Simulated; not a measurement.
# LiPd: elastic constants, part 2 of 2

The task, for LiPd: tighten the relaxation for response calculations and get the elastic tensor.

DFT PBE, scalar-relativistic, plane waves, PAW. Earlier steps stand in the parts before.

## (3) Elastic constants, atoms relaxed

The input, input.yaml:

```yaml
crystal:
  lattice:
    - [2.7958156267, 0.0, 0.0]
    - [-1.3979078133, 2.421247357, 0.0]
    - [0.0, 0.0, 4.1756830919]
  atoms:
    - { symbol: Li, position: [0.0, 0.0, 0.0] }
    - { symbol: Pd, position: [0.3333333333, 0.6666666667, 0.5] }
basis:
  ecutwfc: 420
kpoints:
  mp_grid: { grid: [18, 18, 10] }
hamiltonian:
  xc: pbe
scf:
  occupations: { method: fermi_dirac, width: 0.15 }
output:
  forces: true
  stress: true
  eigenvalues: true
elastic:
  mode: relaxed_ion
  amplitude: 0.005
```

Started as:

```
> dft run input.yaml --threads 1 --pin off --max-ram 2560MiB --backend cpu --events-out ev --progress --plain --runs-dir out
```

The log of the run:

```text
Warning: RAYON_NUM_THREADS=1 ignored (pool sized by the plan → 1); use --threads N
band count auto-derived: 16 (N_el = 21.0; filled up to band 11; 15 by the electrons, moments and atoms)
Engine: dft, x86_64-unknown-linux-gnu
Pseudopotentials: kind: paw
Pseudopotential: Li, paw, valence charge 3, recommended cutoff 420 eV (normal), Li.paw
Pseudopotential: Pd, paw, valence charge 18, recommended cutoff 420 eV (normal), Pd.paw
Functional definition: PBE
  parameter kappa = 0.804
  parameter beta = 0.06672455060314922
  exchange = pbe_x(kappa = kappa, mu = beta*pi^2/3)
  correlation = pbe_c(beta = beta)
Crystal: 2 atoms, lattice volume = 28.267 Å³
Basis set: ecut = 420 eV, 577 PW (Γ), exchange–correlation on 40×40×60 points (8 copies of the dense FFT grid, shifted against one another)
Bands: 16, of which v1, the nominal top of the filled ones, is band 11 counted from 1 (10 counted from 0)
Symmetry: 12 space group operations
Space group: P-6m2 (ITA 187), of the structure as read, at distance tolerance 3.0e-5 Å
k-points: 222 of 3240 (time reversal used)
Non-local potential: Li, projectors of the file, l = 0: 3, l = 1: 2, l = 2: 1
Non-local potential: Pd, projectors of the file, l = 0: 2, l = 1: 2, l = 2: 2, l = 3: 1
PAW form: soft (Blöchl's): semilocal exchange-correlation on the pseudo side does not see the compensation charge
PAW one-centre angular grid: Li, 110 points (default); XC on 64 Gauss nodes
PAW one-centre angular grid: Pd, 590 points (default); XC on 64 Gauss nodes
Initial density: superposition of atomic densities (neutral atoms: chi_scale 0, normalization atom), corrected by the library's trained network
Initial wavefunctions: pseudopotential atomic-orbital guess
Functional: x = pbe(κ = 0.804, μ = 0.2195149727645171), c = pbe(β = 0.06672455060314922)
SCF iter   1: F=—  HF=-7178.439782 eV  |F-HF|=—  |Δ(HF+E_count)|=         —  Δρ=1.90e-3  dr2=5.48e-4  ethr=1.77e-3  ⟨swp⟩=5.1  Hψ=18453  notcnv=0
preconditioner: auto → none  [metal: Δε(μ)=0.037 eV  Ē_g=11.316 eV  σ=0.150 eV  W_gap=0.06  n_scr=8 (ndim 8)  ℏωp=23.2 eV  f_vac=0.000  D(μ)=0.66/eV (n_scr^D=2)  sad-step TF]
SCF iter   2: F=—  HF=-7178.439880 eV  |F-HF|=—  |Δ(HF+E_count)|=   9.75e-5  Δρ=1.09e-3  dr2=1.75e-4  ethr=2.61e-6  ⟨swp⟩=1.1  Hψ=5415  notcnv=0
SCF iter   3: F=—  HF=-7178.439938 eV  |F-HF|=—  |Δ(HF+E_count)|=   5.82e-5  Δρ=2.17e-4  dr2=1.49e-5  ethr=8.35e-7  ⟨swp⟩=2.5  Hψ=5332  notcnv=0
SCF iter   4: F=—  HF=-7178.439950 eV  |F-HF|=—  |Δ(HF+E_count)|=   1.21e-5  Δρ=6.88e-5  dr2=1.62e-6  ethr=7.10e-8  ⟨swp⟩=1.0  Hψ=3512  notcnv=0
SCF iter   5: F=—  HF=-7178.439950 eV  |F-HF|=—  |Δ(HF+E_count)|=   6.94e-7  Δρ=1.84e-5  dr2=5.49e-8  ethr=7.72e-9  ⟨swp⟩=1.0  Hψ=3527  notcnv=0
SCF iter   6: F=—  HF=-7178.439950 eV  |F-HF|=—  |Δ(HF+E_count)|=   1.38e-8  Δρ=2.68e-6  dr2=1.20e-9  ethr=2.61e-10  ⟨swp⟩=2.1  Hψ=5517  notcnv=0
SCF iter   7: F=—  HF=-7178.439950 eV  |F-HF|=—  |Δ(HF+E_count)|=  6.37e-11  Δρ=5.54e-7  dr2=3.27e-11  ethr=5.73e-12  ⟨swp⟩=2.3  Hψ=5236  notcnv=0
SCF iter   8: F=—  HF=-7178.439950 eV  |F-HF|=—  |Δ(HF+E_count)|=  1.82e-12  Δρ=3.64e-8  dr2=3.16e-13  ethr=1.56e-13 (applied; sched 1.00e-12)  ⟨swp⟩=2.0  Hψ=5710  notcnv=0
SCF iter   9: F=-7178.439950 eV  HF=-7178.439950 eV  |F-HF|=2.73e-12  |Δ(HF+E_count)|=    0.00e0  Δρ=3.73e-9  dr2=3.34e-15  ethr=1.00e-12  ⟨swp⟩=4.5  Hψ=10919  notcnv=0
SCF 1 converged in 9 iterations: F = -7178.439950 eV  dr2 = 3.34e-15
Crystal: 2 atoms, lattice volume = 27.984 Å³
Basis set: ecut = 420 eV, 569 PW (Γ), exchange–correlation on 40×40×60 points (8 copies of the dense FFT grid, shifted against one another)
Symmetry: 4 space group operations
k-points: 546 of 3240 (time reversal used)
Initial density: handed on by an earlier stage of this run
Initial wavefunctions: pseudopotential atomic-orbital guess (no wavefunctions were taken with the density)
iter 1 solved again at ethr=1.93e-3 eV; its pass at ethr=3.10e-3 eV (dr2=4.06e-1 eV) is discarded
SCF iter   1: F=—  HF=-7178.531103 eV  |F-HF|=—  |Δ(HF+E_count)|=         —  Δρ=4.10e-2  dr2=4.07e-1  ethr=1.93e-3  ⟨swp⟩=1.0  Hψ=56132  notcnv=0
preconditioner: auto → none  [metal: Δε(μ)=0.020 eV  Ē_g=11.184 eV  σ=0.150 eV  W_gap=0.03  n_scr=4 (ndim 8)  ℏωp=23.3 eV  f_vac=0.000  D(μ)=0.73/eV (n_scr^D=2)]
SCF iter   2: F=—  HF=-7178.440494 eV  |F-HF|=—  |Δ(HF+E_count)|=   9.06e-2  Δρ=7.23e-3  dr2=1.33e-2  ethr=1.93e-3  ⟨swp⟩=2.7  Hψ=15776  notcnv=0
SCF iter   3: F=—  HF=-7178.438372 eV  |F-HF|=—  |Δ(HF+E_count)|=   2.12e-3  Δρ=2.21e-3  dr2=1.25e-3  ethr=6.32e-5  ⟨swp⟩=1.0  Hψ=11726  notcnv=0
SCF iter   4: F=—  HF=-7178.438368 eV  |F-HF|=—  |Δ(HF+E_count)|=   4.10e-6  Δρ=3.55e-4  dr2=1.67e-5  ethr=5.94e-6  ⟨swp⟩=1.2  Hψ=8826  notcnv=0
SCF iter   5: F=—  HF=-7178.438391 eV  |F-HF|=—  |Δ(HF+E_count)|=   2.36e-5  Δρ=4.01e-5  dr2=1.76e-7  ethr=7.97e-8  ⟨swp⟩=2.5  Hψ=12803  notcnv=0
SCF iter   6: F=—  HF=-7178.438391 eV  |F-HF|=—  |Δ(HF+E_count)|=   4.43e-7  Δρ=4.22e-6  dr2=3.21e-9  ethr=8.38e-10  ⟨swp⟩=2.2  Hψ=12160  notcnv=0
SCF iter   7: F=—  HF=-7178.438391 eV  |F-HF|=—  |Δ(HF+E_count)|=  9.20e-10  Δρ=7.65e-7  dr2=1.73e-10  ethr=1.53e-11  ⟨swp⟩=2.3  Hψ=12769  notcnv=0
SCF iter   8: F=—  HF=-7178.438391 eV  |F-HF|=—  |Δ(HF+E_count)|=  2.18e-11  Δρ=1.83e-7  dr2=6.38e-12  ethr=8.24e-13 (applied; sched 1.00e-12)  ⟨swp⟩=2.0  Hψ=13360  notcnv=0
SCF iter   9: F=—  HF=-7178.438391 eV  |F-HF|=—  |Δ(HF+E_count)|=  1.82e-12  Δρ=3.07e-8  dr2=1.44e-13  ethr=3.04e-14 (applied; sched 1.00e-12)  ⟨swp⟩=2.0  Hψ=11745  notcnv=0  defer=65
SCF iter  10: F=-7178.438391 eV  HF=-7178.438391 eV  |F-HF|=1.82e-12  |Δ(HF+E_count)|=  1.82e-12  Δρ=5.40e-9  dr2=2.78e-15  ethr=1.00e-12  ⟨swp⟩=3.6  Hψ=23100  notcnv=0
SCF 2 converged in 10 iterations: F = -7178.438391 eV  dr2 = 2.78e-15
relax step   1: F+E_penalty+E_count = -7178.43839082 eV  Δ(F+E_penalty+E_count) = +0.000e0 eV  max|allowed force component| = 1.398e-2 eV/Å  Δτ_max = 0.0000 Å  (10 SCF iters, accepted)
[... from here on, the SCF cycles and remarks between the steps are left out ...]
relax step   2: F+E_penalty+E_count = -7178.43847532 eV  Δ(F+E_penalty+E_count) = -8.449e-5 eV  max|allowed force component| = 7.184e-3 eV/Å  Δτ_max = 0.0040 Å  (7 SCF iters, accepted)
relax step   3: F+E_penalty+E_count = -7178.43850510 eV  Δ(F+E_penalty+E_count) = -2.978e-5 eV  max|allowed force component| = 1.527e-4 eV/Å  Δτ_max = 0.0042 Å  (7 SCF iters, accepted)
relax step   4: F+E_penalty+E_count = -7178.43850511 eV  Δ(F+E_penalty+E_count) = -1.325e-8 eV  max|allowed force component| = 1.682e-6 eV/Å  Δτ_max = 0.0001 Å  (10 SCF iters, accepted)
relax step   1: F+E_penalty+E_count = -7178.43956508 eV  Δ(F+E_penalty+E_count) = +0.000e0 eV  max|allowed force component| = 6.952e-3 eV/Å  Δτ_max = 0.0000 Å  (9 SCF iters, accepted)
relax step   2: F+E_penalty+E_count = -7178.43959360 eV  Δ(F+E_penalty+E_count) = -2.852e-5 eV  max|allowed force component| = 2.361e-4 eV/Å  Δτ_max = 0.0040 Å  (8 SCF iters, accepted)
relax step   3: F+E_penalty+E_count = -7178.43959363 eV  Δ(F+E_penalty+E_count) = -3.248e-8 eV  max|allowed force component| = 2.481e-6 eV/Å  Δτ_max = 0.0001 Å  (10 SCF iters, accepted)
relax step   1: F+E_penalty+E_count = -7178.43958286 eV  Δ(F+E_penalty+E_count) = +0.000e0 eV  max|allowed force component| = 6.877e-3 eV/Å  Δτ_max = 0.0000 Å  (9 SCF iters, accepted)
relax step   2: F+E_penalty+E_count = -7178.43961130 eV  Δ(F+E_penalty+E_count) = -2.843e-5 eV  max|allowed force component| = 2.411e-4 eV/Å  Δτ_max = 0.0040 Å  (8 SCF iters, accepted)
relax step   3: F+E_penalty+E_count = -7178.43961133 eV  Δ(F+E_penalty+E_count) = -3.548e-8 eV  max|allowed force component| = 2.627e-6 eV/Å  Δτ_max = 0.0001 Å  (10 SCF iters, accepted)
relax step   1: F+E_penalty+E_count = -7178.43850863 eV  Δ(F+E_penalty+E_count) = +0.000e0 eV  max|allowed force component| = 1.368e-2 eV/Å  Δτ_max = 0.0000 Å  (10 SCF iters, accepted)
relax step   2: F+E_penalty+E_count = -7178.43862233 eV  Δ(F+E_penalty+E_count) = -1.137e-4 eV  max|allowed force component| = 3.407e-5 eV/Å  Δτ_max = 0.0084 Å  (8 SCF iters, accepted)
relax step   1: F+E_penalty+E_count = -7178.43976233 eV  Δ(F+E_penalty+E_count) = +0.000e0 eV  max|allowed force component| = 4.150e-4 eV/Å  Δτ_max = 0.0000 Å  (10 SCF iters, accepted)
relax step   2: F+E_penalty+E_count = -7178.43976241 eV  Δ(F+E_penalty+E_count) = -7.575e-8 eV  max|allowed force component| = 2.129e-4 eV/Å  Δτ_max = 0.0001 Å  (10 SCF iters, accepted)
relax step   3: F+E_penalty+E_count = -7178.43976244 eV  Δ(F+E_penalty+E_count) = -2.694e-8 eV  max|allowed force component| = 1.580e-5 eV/Å  Δτ_max = 0.0001 Å  (10 SCF iters, accepted)
relax step   1: F+E_penalty+E_count = -7178.43990189 eV  Δ(F+E_penalty+E_count) = +0.000e0 eV  max|allowed force component| = 1.040e-4 eV/Å  Δτ_max = 0.0000 Å  (8 SCF iters, accepted)
relax step   2: F+E_penalty+E_count = -7178.43990189 eV  Δ(F+E_penalty+E_count) = -6.436e-9 eV  max|allowed force component| = 5.764e-6 eV/Å  Δτ_max = 0.0001 Å  (11 SCF iters, accepted)
relax step   1: F+E_penalty+E_count = -7178.43990189 eV  Δ(F+E_penalty+E_count) = +0.000e0 eV  max|allowed force component| = 1.040e-4 eV/Å  Δτ_max = 0.0000 Å  (9 SCF iters, accepted)
relax step   2: F+E_penalty+E_count = -7178.43990189 eV  Δ(F+E_penalty+E_count) = -4.753e-9 eV  max|allowed force component| = 5.327e-5 eV/Å  Δτ_max = 0.0000 Å  (9 SCF iters, accepted)
relax step   3: F+E_penalty+E_count = -7178.43990189 eV  Δ(F+E_penalty+E_count) = -1.684e-9 eV  max|allowed force component| = 3.462e-6 eV/Å  Δτ_max = 0.0000 Å  (9 SCF iters, accepted)
relax step   1: F+E_penalty+E_count = -7178.43976233 eV  Δ(F+E_penalty+E_count) = +0.000e0 eV  max|allowed force component| = 4.150e-4 eV/Å  Δτ_max = 0.0000 Å  (10 SCF iters, accepted)
relax step   2: F+E_penalty+E_count = -7178.43976241 eV  Δ(F+E_penalty+E_count) = -7.575e-8 eV  max|allowed force component| = 2.129e-4 eV/Å  Δτ_max = 0.0001 Å  (10 SCF iters, accepted)
relax step   3: F+E_penalty+E_count = -7178.43976244 eV  Δ(F+E_penalty+E_count) = -2.694e-8 eV  max|allowed force component| = 1.581e-5 eV/Å  Δτ_max = 0.0001 Å  (10 SCF iters, accepted)
iter 1 solved again at ethr=1.00e-12 eV; its pass at ethr=3.10e-3 eV (dr2=1.27e-10 eV) is discarded
SCF iter   1: F=—  HF=-7178.439748 eV  |F-HF|=—  |Δ(HF+E_count)|=         —  Δρ=1.06e-6  dr2=1.23e-10  ethr=1.00e-12  ⟨swp⟩=2.0  Hψ=76342  notcnv=0
SCF iter   2: F=—  HF=-7178.439762 eV  |F-HF|=—  |Δ(HF+E_count)|=   1.42e-5  Δρ=5.85e-7  dr2=4.89e-11  ethr=5.88e-13 (applied; sched 1.00e-12)  ⟨swp⟩=3.1  Hψ=28413  notcnv=0
SCF iter   3: F=—  HF=-7178.439762 eV  |F-HF|=—  |Δ(HF+E_count)|=  4.18e-11  Δρ=3.64e-7  dr2=1.58e-11  ethr=2.33e-13 (applied; sched 1.00e-12)  ⟨swp⟩=1.0  Hψ=13856  notcnv=0
SCF iter   4: F=—  HF=-7178.439762 eV  |F-HF|=—  |Δ(HF+E_count)|=  2.36e-11  Δρ=2.38e-7  dr2=6.18e-12  ethr=7.53e-14 (applied; sched 1.00e-12)  ⟨swp⟩=1.0  Hψ=13856  notcnv=0
SCF iter   5: F=—  HF=-7178.439762 eV  |F-HF|=—  |Δ(HF+E_count)|=  1.27e-11  Δρ=1.53e-7  dr2=2.54e-12  ethr=2.94e-14 (applied; sched 1.00e-12)  ⟨swp⟩=1.0  Hψ=13857  notcnv=0
SCF iter   6: F=—  HF=-7178.439762 eV  |F-HF|=—  |Δ(HF+E_count)|=    0.00e0  Δρ=1.29e-7  dr2=1.82e-12  ethr=1.21e-14 (applied; sched 1.00e-12)  ⟨swp⟩=1.0  Hψ=13856  notcnv=0
SCF iter   7: F=—  HF=-7178.439762 eV  |F-HF|=—  |Δ(HF+E_count)|=  5.46e-12  Δρ=8.84e-8  dr2=8.58e-13  ethr=8.69e-15 (applied; sched 1.00e-12)  ⟨swp⟩=1.0  Hψ=13857  notcnv=0
SCF iter   8: F=—  HF=-7178.439762 eV  |F-HF|=—  |Δ(HF+E_count)|=  1.82e-12  Δρ=4.48e-8  dr2=2.21e-13  ethr=4.08e-15 (applied; sched 1.00e-12)  ⟨swp⟩=2.0  Hψ=15497  notcnv=0
iter 9 did not close the SCF: its close was put off for the readings that it lacked (scf_convergence_deferred on its scf_iter line)
SCF iter   9: F=-7178.439762 eV  HF=-7178.439762 eV  |F-HF|=0.00e0  |Δ(HF+E_count)|=    0.00e0  Δρ=1.98e-8  dr2=4.38e-14  ethr=1.05e-15 (applied; sched 1.00e-12)  ⟨swp⟩=2.2  Hψ=16750  notcnv=0
iter 10 did not close the SCF: its close was put off for the readings that it lacked (scf_convergence_deferred on its scf_iter line)
SCF iter  10: F=-7178.439762 eV  HF=-7178.439762 eV  |F-HF|=9.09e-13  |Δ(HF+E_count)|=  9.09e-13  Δρ=4.45e-10  dr2=2.10e-17  ethr=4.76e-16 (applied; sched 1.00e-12)  ⟨swp⟩=2.2  Hψ=18190  notcnv=0
iter 11 did not close the SCF: its close was put off for the readings that it lacked (scf_convergence_deferred on its scf_iter line)
SCF iter  11: F=-7178.439762 eV  HF=-7178.439762 eV  |F-HF|=3.64e-12  |Δ(HF+E_count)|=  1.82e-12  Δρ=1.72e-10  dr2=3.27e-18  ethr=4.76e-16 (applied; sched 1.00e-12)  ⟨swp⟩=1.0  Hψ=13856  notcnv=0
iter 12 did not close the SCF: its close was put off for the readings that it lacked (scf_convergence_deferred on its scf_iter line)
SCF iter  12: F=-7178.439762 eV  HF=-7178.439762 eV  |F-HF|=1.82e-12  |Δ(HF+E_count)|=  9.09e-13  Δρ=3.50e-11  dr2=1.50e-19  ethr=4.76e-16 (applied; sched 1.00e-12)  ⟨swp⟩=1.0  Hψ=13856  notcnv=0
SCF iter  13: F=-7178.439762 eV  HF=-7178.439762 eV  |F-HF|=0.00e0  |Δ(HF+E_count)|=  1.82e-12  Δρ=9.63e-12  dr2=5.87e-20  ethr=1.00e-12  ⟨swp⟩=1.0  Hψ=31176  notcnv=0
SCF 36 converged in 13 iterations: F = -7178.439762 eV  dr2 = 5.87e-20
SCF converged after 9 iterations
Free energy (F): -7178.439950 eV
Harris-Foulkes:  -7178.439950 eV  (|F-HF|=2.73e-12)
Internal energy: -7178.391522 eV  (E = F + TS)
E sigma→0 (E₀):  -7178.415736 eV
Entropy (-TS):   -0.048428 eV (-24.214 meV/atom)
Fermi energy:    11.425472 eV
--- Per-component energies (eV) ---
  E_band       = -345.544584
  E_kinetic    = 537.638581
  E_local      = -2753.076511  (includes V_loc(G=0)·N_el)
  E_nonlocal   = 183.579265
  E_hartree    = 1127.680547
  E_xc         = -179.885223
  E_vxc        = -226.022768  (∫ρ·V_xc dr)
  E_paw        = -3771.649587  (= ΣΔE_a)
  E_vpaw       = -343.024443  (= ΣTr[D̂ρ^β])
  E_aug_tail   = 0.000202  (compensation charges beyond the density's cutoff)
  E_ewald      = -2322.678795
  E_smearing   = -0.048428  (= −TS)
  E_closure    = -0.000000  (closes the sum)
  Σ components = -7178.439950   (vs F -7178.439950, Δ=0.00e0)
--- Forces (eV/Å), atoms counted from 1 ---
  atom   1  Li    -0.00000000     0.00000000    -0.00000000
  atom   2  Pd     0.00000000     0.00000000     0.00000000
  max |Σ_I F_I| component: 6.94e-18 eV/Å
--- Stress (GPa, compression-positive) ---
        0.001051       0.000000       0.000000
        0.000000       0.001051      -0.000000
        0.000000      -0.000000      -0.001631
  P = ⅓ Tr σ = 0.0002 GPa (0.002 kbar)
--- Band table (eV; the first three rows and the last of 222) ---
  k-point 0: bands = ["-72.5976", "-38.3059", "-38.2009", "-38.2009", "-34.1943", "5.6522", "7.6680", "8.9447", "8.9447", "10.3652", "10.3652", "12.7148", "18.9184", "27.5824", "27.5824", "28.6086"]
  k-point 1: bands = ["-72.5976", "-38.3062", "-38.2009", "-38.2009", "-34.1939", "5.6931", "7.7071", "8.9460", "8.9460", "10.3605", "10.3605", "12.4027", "19.3487", "27.5944", "27.5944", "28.5605"]
  k-point 2: bands = ["-72.5976", "-38.3072", "-38.2008", "-38.2008", "-34.1928", "5.8011", "7.8367", "8.9494", "8.9494", "10.3481", "10.3481", "11.6601", "20.4433", "27.6093", "27.6093", "28.4294"]
  k-point 221: bands = ["-72.5645", "-38.3878", "-38.3867", "-38.2679", "-34.1555", "8.2529", "8.5841", "8.6523", "8.8671", "9.8332", "14.4223", "16.8911", "17.4313", "18.4655", "18.7066", "22.8338"]
--- Elastic constants: 3 strain directions × 4 members + reference (group order 12) ---
  dense FFT box of the reference and of every strained cell: 20×20×30
  strains applied: 11, 33, 23; error gains: componentwise 1.00 (the most a stress slope's error grows in a printed constant), spectral 1.41 (1 for all six strains in a standard setting)
  C = ∂σ_k/∂η_j (tension-positive GPa; Voigt order 11 22 33 23 13 12):
       156.941     76.964     34.907     -0.000     -0.000     -0.000
        76.964    156.941     34.907      0.000     -0.000      0.000
        34.875     34.875    123.702     -0.000      0.000     -0.000
        -0.000      0.000     -0.000     21.108     -0.000      0.000
         0.000     -0.000      0.000      0.000     21.108      0.000
        -0.000     -0.000     -0.000     -0.000      0.000     39.988
  reference stress σ⁰ (GPa):     -0.001     -0.001      0.002      0.000     -0.000     -0.000
  C* (energy form; C + prestress term) asymmetry max|C*_kj − C*_jk| = 3.008e-2 GPa — a small one proves nothing (zero by symmetry where the batch's group is 432, −43m or m−3m); a large one is finite-difference/SCF noise where every solve meets its electron count
  moduli (Voigt/Reuss/Hill, GPa): K = 81.23/77.54/79.39   G = 35.83/30.64/33.24   E = 87.50   ν = 0.316
  mechanically stable: yes (min eigenvalue of sym C = 21.11 GPa)
  harmonic check of the ions' relaxations: strain 23: 1 pair too noisy to judge
  the stresses are not corrected for the forces that the relaxations left standing (`elastic.f_tol`)
  strain η (Voigt 11):  stress-route row diagonal C_11 = 156.94 GPa, energy-path curvature d²(F+E_count+ΔE)/dδ²/Ω₀ = 156.89 GPa
    cells at ±δ against ±2δ: C11 157.02 and 157.26 GPa, apart by 0.15 % of the column's largest entry
         δ    σ_11 (GPa)             F (eV)   n_scf  n_hpsi   n_pw
    -1.000e-2      -1.6685       -7178.4385051      13  185535    569   relax 4 steps, max|allowed force component| 1.68e-6 eV/Å
    -5.000e-3      -0.8100       -7178.4395936      13  184196    569   relax 3 steps, max|allowed force component| 2.48e-6 eV/Å
     5.000e-3       0.7602       -7178.4396113      13  181555    577   relax 3 steps, max|allowed force component| 2.63e-6 eV/Å
     1.000e-2       1.4767       -7178.4386223      13  180979    577   relax 2 steps, max|allowed force component| 3.41e-5 eV/Å
  strain η (Voigt 33):  stress-route row diagonal C_33 = 123.70 GPa, energy-path curvature d²(F+E_count+ΔE)/dδ²/Ω₀ = 123.70 GPa
    cells at ±δ against ±2δ: C23 34.91 and 34.93 GPa, apart by 0.01 % of the column's largest entry
         δ    σ_33 (GPa)             F (eV)   n_scf  n_hpsi   n_pw
    -1.000e-2      -1.2625       -7178.4388439       7   59983    577   relax 0 steps, max|allowed force component| 2.31e-17 eV/Å
    -5.000e-3      -0.6238       -7178.4396741       4   48332    577   relax 0 steps, max|allowed force component| 1.97e-17 eV/Å
     5.000e-3       0.6133       -7178.4396764       5   51511    579   relax 0 steps, max|allowed force component| 2.37e-17 eV/Å
     1.000e-2       1.2119       -7178.4388716       7   55140    579   relax 0 steps, max|allowed force component| 3.35e-17 eV/Å
  strain η (Voigt 23):  stress-route row diagonal C_44 = 21.11 GPa, energy-path curvature d²(F+E_count+ΔE)/dδ²/Ω₀ = 21.07 GPa
    cells at ±δ against ±2δ: C44 21.10 and 21.08 GPa, apart by 0.11 % of the column's largest entry
         δ    σ_23 (GPa)             F (eV)   n_scf  n_hpsi   n_pw
    -1.000e-2      -0.2108       -7178.4397624      13  289546    575   relax 3 steps, max|allowed force component| 1.58e-5 eV/Å
    -5.000e-3      -0.1055       -7178.4399019      13  289437    577   relax 2 steps, max|allowed force component| 5.76e-6 eV/Å
     5.000e-3       0.1055       -7178.4399019      13  289398    577   relax 3 steps, max|allowed force component| 3.46e-6 eV/Å
     1.000e-2       0.2108       -7178.4397624      13  289532    575   relax 3 steps, max|allowed force component| 1.58e-5 eV/Å
```

Run time: 11 min. Hardware: 1 thread of Intel Xeon Platinum 8375C at 2.90GHz (Ice Lake), shared host; peak memory 0.77 GiB.

What follows for a polycrystal (Hill averages; density 6.659 g/cm³):

| quantity | value |
| --- | --- |
| bulk modulus B | 79.4 GPa |
| shear modulus G | 33.2 GPa |
| B/G | 2.39 |
| universal anisotropy index | 0.89 |
| sound speeds v_l, v_t | 4310, 2234 m/s |
| Debye temperature Θ | 308 K |

Young's modulus by Cartesian direction:

| direction | E (GPa) |
| --- | --- |
| (1, 0, 0) | 116 |
| (0, 1, 0) | 116 |
| (0, 0, 1) | 113 |
| (1, 1, 0) | 116 |
| (1, 0, 1) | 64 |
| (0, 1, 1) | 64 |
| (1, 1, 1) | 68 |

## (4) Outcome

This closing draws on all 2 parts.

| quantity | value |
| --- | --- |
| C11, C12, C44 (relaxed-ion) | 157, 77, 21 GPa |
| C33, C13, C66 (relaxed-ion) | 124, 35, 40 GPa |
| B, G, E (Hill) (relaxed-ion) | 79, 33, 88 GPa |
| Poisson ratio (relaxed-ion) | 0.32 |
| Debye temperature | 308 K |

**Reading.** It is stable against strain: the least eigenvalue of C is 21 GPa. B/G = 2.39 lies over 1.75, which by Pugh's rule of thumb suggests ductile behaviour; Young's modulus ranges from about 64 to 116 GPa with direction.
